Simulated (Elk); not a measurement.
KCl:

```
CELL_PARAMETERS angstrom
3.83920 0.00000 0.00000
0.00000 3.83920 0.00000
0.00000 0.00000 3.83920
ATOMIC_POSITIONS crystal
K 0.00000 0.00000 0.00000
Cl 0.50000 0.50000 0.50000
```

Measurements of this composition are mostly on another form, of space group No. 225.

Base run:

| Item | Value |
| --- | --- |
| Program | Elk 11.2.3 (patched build) |
| Functional | LDA |
| Potentials or basis | APW+lo |
| rgkmax | 8 |
| k mesh | 7 × 7 × 7 |
| Occupations | fermi-dirac, width 0.05 eV |
| Spin | no spin polarisation |

Its results: band gap on the k mesh 4.39 eV, indirect (least direct gap 4.58 eV).

Problem. The run is repeated on the same cell with these changes: functional from LDA to PBEsol. What comes out?

Solution. Band gap on the k mesh 4.66 eV, indirect (least direct gap 4.85 eV).

Wall times with 2 atoms in the input: LDA band structure, 9.3 s; PBEsol band structure, 9.6 s. They ran on 2 threads of Arm Neoverse V2. The times give a sense of scale, and aren't a controlled comparison. The hosts were shared, so the times are rough.
